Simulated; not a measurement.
**KNbO3: equation of state with RPBE+U**

Crystal: KNbO3.

```
Nb K O
1.0
     3.99600    0.00000    0.00000
     0.00000    3.99600    0.00000
     0.00000    0.00000    4.06300
Nb K O
1 1 3
Direct
  0.50000 0.50000 0.50000
  0.00000 0.00000 0.01800
  0.00000 0.50000 0.54000
  0.50000 0.00000 0.54000
  0.50000 0.50000 0.04400
```

Measurements of this composition are mostly on another form, of space group No. 38.

```json
{"Program": "unnamed code", "Task": "equation of state", "Functional": "RPBE", "Potentials or basis": "SSSP efficiency PAW", "Cutoff": "816 eV", "Density cutoff": "8163 eV", "k mesh": "7 × 7 × 7", "Occupations": "fermi-dirac, width 0.15 eV", "Spin": "no spin polarisation", "Hubbard terms": "Nb d U = 6 eV"}
```

```
Equilibrium volume                        : 13.48 Å³/atom
Bulk modulus at fixed shape and positions : 155 GPa
Pressure derivative of the bulk modulus   : 4.5
```

Energy against volume, from the lowest point:
```
volume (Å³/atom)  energy (meV/atom)
          12.197              70.37
          12.457              43.00
          12.716              22.99
          12.976               9.60
          13.235               2.12
          13.495               0.00
          13.754               2.66
```

All runs of the series together: 91 s on 2 threads of Arm Neoverse V1 (shared host).

Caveat: the potentials were made for another functional, which shifts forces and pressure; the cell was scaled at fixed shape and fractional positions, which overstates the stiffness of a crystal with free parameters, most of all of layers and chains.
